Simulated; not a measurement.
I need a calculation of the dielectric tensor and Born charges of Al2O3, space group R3m. Use the program through its Python package. Settings: LDA, PAW, cutoff 463 eV, 7×7×7 k-points, fixed occupations.

```xyz
5
Lattice="1.5008 0.8665 5.7667 -1.5008 0.8665 5.7667 0.0000 -1.7330 5.7667" Properties=species:S:1:pos:R:3 pbc="T T T"
Al    0.0000    0.0000   13.9623
Al    0.0000    0.0000    5.3066
O     0.0000    0.0000   16.8128
O     0.0000    0.0000    7.2293
O     0.0000    0.0000    3.3475
```

The script, `eps.py`:
```python
# -*- coding: utf-8 -*-
import warnings

import dft as az
import numpy as np


def main():
    warnings.simplefilter("ignore", az.DeckWarning)

    crystal = (
        az.Lattice.from_parameters(6.021492, 6.021492, 6.021492, alpha=28.866, beta=28.866, gamma=28.866)
        .atom("Al", [0.80706128, 0.80706128, 0.80706128])
        .atom("Al", [0.30673961, 0.30673961, 0.30673961])
        .atom("O", [0.97182741, 0.97182741, 0.97182741])
        .atom("O", [0.41787587, 0.41787587, 0.41787587])
        .atom("O", [0.19349481, 0.19349481, 0.19349481])
    )

    base = (
        crystal.calculation()
        .functional("LDA")
        .pseudopotentials("paw")
        .basis(34 * az.Ry)
        .kpoints(mesh=(7, 7, 7))
        .occupations("fixed")
        .dielectric()
    )
    outcome = base.run()
    response = outcome.dielectric
    eps = np.asarray(response.eps_inf)

    print(f"mean eps_inf {np.trace(eps) / 3:.3f}, fraction of exact exchange 1/eps = {3 / np.trace(eps):.3f}")
    print(np.array2string(eps, precision=3, suppress_small=True))
    for site, z in zip(outcome.lattice.sites, response.zstar_e):
        print(f"{site.symbol:2s} Z* trace/3 = {np.trace(z) / 3:+.3f} e")
    print(f"charge neutrality missed by {response.zstar_sum_residual_pre_e:.4f} e before the sum rule")


if __name__ == "__main__":
    main()
```

Output of `python eps.py`:
```text
mean eps_inf 3.272, fraction of exact exchange 1/eps = 0.306
[[ 3.198 -0.03  -0.018]
 [-0.03   3.307 -0.005]
 [-0.018 -0.005  3.312]]
Al Z* trace/3 = +2.955 e
Al Z* trace/3 = +2.853 e
O  Z* trace/3 = -1.882 e
O  Z* trace/3 = -1.966 e
O  Z* trace/3 = -1.960 e
charge neutrality missed by 0.0019 e before the sum rule
```

Under fixed occupations the level called the Fermi level is the highest filled one on the SCF mesh; off the mesh a filled band can lie a little above it. Averages over directions belong to no single polarisation, least of all in layered crystals. Pressure is positive in compression. The structure comes from a database of computed cells and needn't be a stable or known phase. This is the electronic (clamped-ion) response; a semilocal gap that is too small tends to raise it. The typed mesh is that of the SCF; the response is solved on denser meshes that the run picks. It ran for 90 s on 1 thread of Arm Neoverse V1, with other jobs on the host, peak memory 0.69 GiB.
